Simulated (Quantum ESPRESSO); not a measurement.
Runs of Quantum ESPRESSO 7.5 on TiIn. The cell holds a slab with vacuum, 6 atoms: a = 2.983 Å, b = 2.983 Å, c = 25.667 Å, α = 90.00°, β = 90.00°, γ = 90.00°. 

| k mesh | gap on the mesh (eV) | largest force (eV/Å) | work function (eV) |
| --- | --- | --- | --- |
| 7 × 7 × 1 | none | 0.18 | (a) |
| 9 × 9 × 1 | none | 0.20 | 4.15 |
| 6 × 6 × 1 | none | 0.37 | (b) |
| 11 × 11 × 1 | none | 0.20 | 4.14 |

Alike in all rows: task work function; level PBE; potentials or basis PseudoDojo 0.4.1 SR PBE standard; no spin polarisation; cell as given; cutoff (eV) 1143; smearing fermi-dirac 0.05 eV.

Question: Fill in the values left out.

Answer: (a) 4.13; (b) 4.09.

A k mesh can miss the band edges, and the runs leave out spin-orbit coupling on In.

A gap of «none» marks a metal or a gap under the smearing width.

Time and hardware: 4 timed runs behind this took 5.7 to 17 min of wall time each, on 2 MPI ranks of Arm Neoverse V2. The hosts were shared with other jobs.
